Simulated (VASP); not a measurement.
A run of VASP 6.6.1 is set up as follows.

INCAR

```
  ALGO = Fast
  EDIFF = 1E-6
  ENCUT = 520
  GGA = PE
  ISIF = 2
  ISMEAR = 0
  LASPH = True
  LCHARG = True
  LELF = True
  LREAL = False
  LVHAR = True
  LWAVE = False
  NELM = 100
  PREC = Accurate
  SIGMA = 0.02
```

The input KPOINTS:

```
k-points
0
Gamma
  10 10 10
```

POSCAR

```
NbC
1.0
    0.0000000000      2.2345500000      2.2345500000
    2.2345500000      0.0000000000      2.2345500000
    2.2345500000      2.2345500000      0.0000000000
Nb C
1 1
Cartesian
    0.0000000000      0.0000000000      0.0000000000
    2.2345500000      2.2345500000      2.2345500000
```

Potentials or basis: VASP PAW PBE potentials, release 64 (Nb_sv, C).

The run is started by

```console
$ cat potpaw_PBE.64/Nb_sv/POTCAR potpaw_PBE.64/C/POTCAR > POTCAR
$ mpirun -np 1 vasp_std > vasp.out
```

(1) Predict the band gap on the k mesh.

(2) What does it give for the pressure?

Results:

(1) none (metal or under the smearing width).

(2) 2.2 GPa.

Cost: the PBE single point behind this (2 atoms in its input) needed 24 s on one MPI rank of Intel Xeon Platinum 8259CL (Skylake/Cascade Lake). The host was shared with other jobs, which can slow a run.
